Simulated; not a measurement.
## NiH: convergence with ecutrho ratio

NiH:

```xyz
2
Lattice="0.0000 1.8387 1.8387 1.8387 0.0000 1.8387 1.8387 1.8387 0.0000" Properties=species:S:1:pos:R:3 pbc="T T T"
Ni    0.0000    0.0000    0.0000
H     1.8387    1.8387    1.8387
```

The cell comes from a database or a generator and needn't be the stable form of this composition.

```yaml
Program: an electronic-structure code
Task: convergence study
Functional: PBE
Potentials_or_basis: NC
Cutoff: 1400 eV
Density_cutoff: 5600 eV
k_mesh: 10 × 10 × 10
Occupations: methfessel-paxton, width 0.05 eV
Spin: collinear spin, ferromagnetic start
Starting_moments: "[1.0, 0.0] μB"
Hubbard_terms: Ni d U = 7 eV
```

These are the settings of the first run; the series varies ecutrho ratio, with any setting tied to it.

Hardware: 2 threads of Arm Neoverse V1 (shared host).

```tsv
ecutrho ratio	energy less the tightest run, at zero smearing (meV/atom)	SCF cycles	CPU time (s)	peak memory (GiB)
4	0.00	19	12	0.32
5	0.00	19	13	0.34
6	0.00	19	13	0.36
8	0.00	19	13	0.4
10	0.00	19	15	0.46
12	0.00	19	15	0.52
```

Against the tightest run, the energy stays within 1 meV/atom from 4 on. The tightest run that finished is the yardstick and may itself not be fully converged.

Caveat, for the tightest run too: the magnetic or orbital state may not be the lowest; the U is typed as a test and isn't derived for this compound; the starting moments weren't kept. The state reached can hang on the start; a lower one may exist.
